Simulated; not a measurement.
Property card for SnCl2

Theory: DFT PBE, scalar-relativistic, plane waves, PAW.

Cutoff 420 eV; k points 4×4×8 on the computed 6-atom cell (Γ-centred); Gaussian smearing, width 0.02 eV; no spin polarisation.

The structure is relaxed at this level of theory with its symmetry kept, and needn't be the ground state of this composition.

Space group P-42_1m (No. 113), tetragonal, a = 6.818 Å, c = 4.047 Å. Sn has 4 Cl at 2.77 Å; Cl is surrounded by 2 Sn at 2.77 Å.

| Quantity | Value |
| --- | --- |
| Volume per atom | 211.6 bohr³ |
| Formation energy from the elements' standard states (uncorrected) | -0.922 eV/atom |
| Kohn–Sham band gap | 0.73 eV, indirect from Γ to Z |
| Orbital (Löwdin) character of the top 1 eV of the valence band | Cl 3p 69 %, Sn 5s 25 % |
| Orbital (Löwdin) character of the lowest 1 eV of the conduction band | Sn 5p 75 %, Cl 3p 10 %, unprojected 5 % |
| Electron masses at the edge by direction of the standard setting (m_e; one valley, along these axes only; no spin-orbit coupling) | x: 1.4; y: 1.4; z: 0.23 |
| Hole masses at the edge by direction of the standard setting (m_e; one valley, along these axes only; no spin-orbit coupling) | x: 0.47; y: 0.47; z: 1.3 |
| Bader charge by site (e) | Sn (2 in the cell) 1.30, Cl (4 in the cell) -0.65 |

The cell holds layers, chains or molecules and no dispersion correction was added, so their binding is poorly described.

Another cell of SnCl2 relaxed alike, in Pnma, lies 125 meV/atom lower, so this cell isn't the stable form at this level.

The cell was found from a structure generator's guess, not taken from experiment. Kohn–Sham gaps at this level usually fall short of measured ones. Löwdin shares on free-atom orbitals overweight diffuse shells in the empty bands.

Wall times, where recorded: PBE cell relaxation (2 runs, 6 to 12 atoms), 38 to 74 s each; PBE single point (6 atoms), 1.8 min. They ran on one thread of Intel Xeon Platinum 8488C (Sapphire Rapids). Launch command: `dft run input.yaml --threads 1 --pin off --max-ram 2560MiB --backend cpu --events-out ev --progress --plain --runs-dir out`. Each time covers all that its run computed. The hosts were shared, and the program was a development build.
